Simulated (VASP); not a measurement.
**LiBr: equation of state with PBE**

LiBr:

```
Br Li
1.0
     4.13987    0.00000    0.00000
    -2.06994    3.58523    0.00000
     0.00000    0.00000    6.69329
Br Li
2 2
Direct
  0.33333 0.66667 0.99812
  0.66667 0.33333 0.49812
  0.33333 0.66667 0.37688
  0.66667 0.33333 0.87688
```

The cell comes from a database or a generator and needn't be the stable form of this composition.

- Program: VASP 6.6.1
- Task: equation of state
- Functional: PBE
- Potentials or basis: VASP PAW PBE potentials, release 64 (Br, Li_sv)
- Cutoff: 520 eV
- k mesh: 8 × 8 × 4
- Occupations: fermi-dirac, width 0.05 eV
- Spin: no spin polarisation

| Quantity | Value |
| --- | --- |
| Equilibrium volume | 25.67 Å³/atom |
| Bulk modulus at fixed shape and positions | 19.4 GPa |
| Pressure derivative of the bulk modulus | 4.2 |

Energy against volume, from the lowest point:
```
volume (Å³/atom)  energy (meV/atom)
          23.346              14.99
          23.843               8.92
          24.339               4.53
          24.836               1.69
          25.333               0.22
          25.830               0.00
          26.326               0.92
```

All runs of the series together: 5.4 min on 1 thread of Intel(R) Xeon(R) Platinum 8488C (Sapphire Rapids) (shared host).

Caveat: the cutoff is under 1.25 times the usual one of these potentials, so pressure, stress and relaxed cells hold a basis-set (Pulay) error; the cell was scaled at fixed shape and fractional positions, which overstates the stiffness of a crystal with free parameters, most of all of layers and chains.
